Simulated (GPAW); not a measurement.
Crystal: C.

```
C
1.0
     2.52210    0.00000    0.00000
    -1.26105    2.18420    0.00000
     0.00000    0.00000    8.23710
C
8
Direct
  0.66667 0.33333 0.84375
  0.33333 0.66667 0.34375
  0.66667 0.33333 0.65625
  0.33333 0.66667 0.15625
  0.00000 0.00000 0.90625
  0.00000 0.00000 0.40625
  0.00000 0.00000 0.59375
  0.00000 0.00000 0.09375
```

This is a hexagonal form of diamond, not graphite.

* Program: GPAW 26.7.0
* Task: relaxation of cell and atoms
* Functional: WC
* Potentials or basis: PAW data sets generated in the run's folder for this functional
* Cutoff: 800 eV
* Basis: pw
* k mesh: 7 × 7 × 2
* Occupations: fermi-dirac, width 0.05 eV
* Spin: no spin polarisation

At the start: pressure -4.6 GPa; volume 5.67 Å³/atom.

Task: How do energy, volume and symmetry change on relaxing?

Result: Over 7 steps the energy falls by 3.0 meV/atom and the volume is 5.61 Å³/atom (-1.1 %); space group P6_3/mmc (No. 194, to 0.05 Å).

The path:
```csv
step,energy change (eV),largest force (eV/Å),pressure (GPa),volume (Å³)
1,0.0000,0.3303,-4.60,45.38
2,-0.0106,0.0932,-4.26,45.34
3,-0.0146,0.0610,-3.61,45.27
4,-0.0177,0.1291,-2.71,45.18
5,-0.0224,0.1502,-0.83,44.99
6,-0.0238,0.0746,0.12,44.89
7,-0.0242,0.0114,0.23,44.88
```

Final structure:
```xyz
8
Lattice="2.5046 0.0000 0.0000 -1.2523 2.1690 0.0000 0.0000 0.0000 8.2608" Properties=species:S:1:pos:R:3 pbc="T T T"
C     1.2523    0.7230    6.9763
C     0.0000    1.4460    2.8459
C     1.2523    0.7230    5.4150
C     0.0000    1.4460    1.2846
C     0.0000    0.0000    7.4932
C     0.0000    0.0000    3.3628
C     0.0000    0.0000    4.8981
C     0.0000    0.0000    0.7677
```

Caveat: the k mesh is coarse; the real-space grid changes only in steps as the cell moves.

Time and hardware: the WC cell relaxation behind this (8 atoms in its input) took 1.9 min of wall time on one thread of Intel Xeon Platinum 8488C (Sapphire Rapids). The host was shared with other jobs, which can slow a run.
